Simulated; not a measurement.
Here is a calculation.

The input input.yaml:

```yaml
crystal:
  lattice:
    - [4.0365, 0.0, 0.0]
    - [-2.01825, 3.4957115424, 0.0]
    - [0.0, 0.0, 5.1262]
  atoms:
    - { symbol: Te, position: [0.6666666667, 0.3333333333, 0.75] }
    - { symbol: Te, position: [0.3333333333, 0.6666666667, 0.25] }
    - { symbol: Pd, position: [0.0, 0.0, 0.0] }
hamiltonian:
  xc: revpbe
  pseudopotentials: { kind: paw }
kpoints:
  mp_grid: { grid: [8, 8, 5] }
scf:
  occupations: { method: fermi_dirac, width: 0.05 }
output:
  forces: true
  stress: true
  write_density: true
  write_potential: true
  elf: true
  volumetric_format: npy
relax:
  f_tol: 0.01
  max_steps: 40
  cell: { stress_tol: 0.05 }
```

Potentials or basis: built-in PAW.

Command:

```bash
$ dft run input.yaml --threads 2 --pin off --max-ram 5632MiB --backend cpu --events-out ev --progress --plain --runs-dir out
```

Problem. Estimate the relaxed volume.

Solution. 25.97 Å³/atom.

Problem. What does it give for the relaxed cell?

Solution. a = 4.129 Å, b = 4.129 Å, c = 5.278 Å, α = 90.00°, β = 90.00°, γ = 120.00°.

Step by step:
| step | energy change (eV) | largest force (eV/Å) | volume (Å³) |
| --- | --- | --- | --- |
| 1 | 0.0000 | 1.0032 | 72.33 |
| 2 | -0.1740 | 0.0985 | 77.51 |
| 3 | -0.1752 | 0.0207 | 78.40 |
| 4 | -0.1759 | 0.0007 | 77.95 |
| 5 | -0.1759 | 0.0008 | 77.91 |
| 6 | -0.1771 | 0.0007 | 77.91 |

Caveat: the plane-wave basis is chosen anew once the cell has moved, so the energies of steps on either side of that aren't comparable; the PAW data sets come from PBE, with cores solved anew for the run's functional, which leaves a small shift of forces and pressure. The run has no spin-orbit coupling, so splittings on Te are missing.

The revPBE cell relaxation behind this (3 atoms in its input) took 88 s of wall time on 2 threads of Intel Xeon at 2.5 GHz (Skylake/Cascade Lake), with a peak memory of 0.44 GiB. The host was shared with other jobs. The program was a development build.
